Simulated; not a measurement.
Ta2C:

```
Ta C
1.0
     3.10590    0.00000    0.00000
    -1.55295    2.68979    0.00000
     0.00000    0.00000    4.94640
Ta C
2 1
Direct
  0.66667 0.33333 0.74799
  0.33333 0.66667 0.25201
  0.00000 0.00000 0.00000
```

| Quantity | Value |
| --- | --- |
| Program | unnamed code |
| Task | single point |
| Functional | PBEsol |
| Potentials or basis | all-electron LAPW, scalar-relativistic |
| Cutoff | 343 eV (chosen from the basis error) |
| Basis error allowed | 0.001 eV/atom |
| k mesh | 10 × 10 × 6 |
| Occupations | fermi-dirac, width 0.05 eV |
| Spin | no spin polarisation |

On this cell: pressure -3.2 GPa; largest force under 0.003 eV/Å; band gap on the k mesh none (metal or under the smearing width).

The same run follows on a disturbed copy (atoms moved at random, drawn with an rms of 0.05 Å):

```
Ta C
1.0
     3.10590    0.00000    0.00000
    -1.55295    2.68979    0.00000
     0.00000    0.00000    4.94640
Ta C
2 1
Direct
  0.67865 0.34142 0.75177
  0.32986 0.66621 0.25917
  0.01100 0.99955 0.00600
```

Q: What changes?

A: The energy (extrapolated to zero smearing) moves by +4.9 meV/atom; pressure -3.6 GPa; largest force 0.542 eV/Å; band gap on the k mesh none (metal or under the smearing width).

Forces in eV/Å, atoms in the order of the input:
```
Ta   0.067 -0.221  0.259
Ta   0.425  0.000 -0.206
C   -0.492  0.221 -0.053
```

Stress tensor (GPa, compression positive):
```
-3.14  0.04  0.97
 0.04 -3.26  0.58
 0.97  0.58 -4.32
```

Timing: of two timed runs behind this (PBEsol single point; inputs of 3 atoms), the shorter took 42 s of wall time and the longer 5.8 min, on 2 threads of Arm Neoverse V1. Launch command: `dft run input.yaml --threads 2 --pin off --max-ram 8192MiB --backend cpu --events-out ev --progress --plain --runs-dir out`. The hosts were shared, so the times are rough. The program was a development build.
